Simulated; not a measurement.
Input of a run:

File input.yaml:

```yaml
crystal:
  lattice:
    - [-2.20491697, 2.20491697, 5.03500191]
    - [2.20491697, -2.20491697, 5.03500191]
    - [2.20491697, 2.20491697, -5.03500191]
  atoms:
    - { symbol: Eu, position: [0.00195683, 0.00195683, 0.0], spin: 7.0 }
    - { symbol: Rh, position: [0.3487667, 0.3487667, 0.0], spin: 0.6 }
    - { symbol: Ge, position: [0.58653914, 0.58653914, 0.0] }
    - { symbol: Ge, position: [0.74426867, 0.24426867, 0.5] }
    - { symbol: Ge, position: [0.24426867, 0.74426867, 0.5] }
hamiltonian:
  xc: pbe
  pseudopotentials: { kind: paw }
  dispersion: d3bj
magnetization:
  spin_polarized: true
kpoints:
  mp_grid: { grid: [9, 9, 9] }
scf:
  occupations: { method: fermi_dirac, width: 0.05 }
output:
  forces: true
  stress: true
relax:
  f_tol: 0.01
  max_steps: 40
  cell: { stress_tol: 0.05 }
```

Potentials or basis: built-in PAW.

Command:

```sh
$ dft run input.yaml --threads 2 --pin off --max-ram 5632MiB --backend cpu --events-out ev --progress --plain --runs-dir out
```

Question: Predict the space group after relaxing (to 0.05 Å).

Answer: I4mm (No. 107).

Question: What does it give for the site moments?

Answer: Eu +6.67; Rh -0.03; Ge -0.01 μB.

Question: What does it give for the relaxed volume?

Answer: 19.22 Å³/atom.

Final structure:
```xyz
5
Lattice="-2.1879 2.1879 5.0198 2.1879 -2.1879 5.0198 2.1879 2.1879 -5.0198" Properties=species:S:1:pos:R:3 pbc="T T T"
Eu    0.0000    0.0000    0.0207
Rh    0.0000    0.0000    3.5102
Ge    0.0000    0.0000    5.8900
Ge    0.0000    2.1879    2.4467
Ge    2.1879    0.0000    2.4467
```

Caveat: without U or exact exchange the f levels are misplaced, which can close gaps and shift moments and volumes. The state reached can hang on the start; a lower one may exist.

Timing: the PBE+D3(BJ) cell relaxation behind this (5 atoms in its input) needed 59 s (wall time) on 2 threads of AMD EPYC 9R45 (Zen 5), with a peak memory of 0.86 GiB. The host was shared, and the program was a development build.
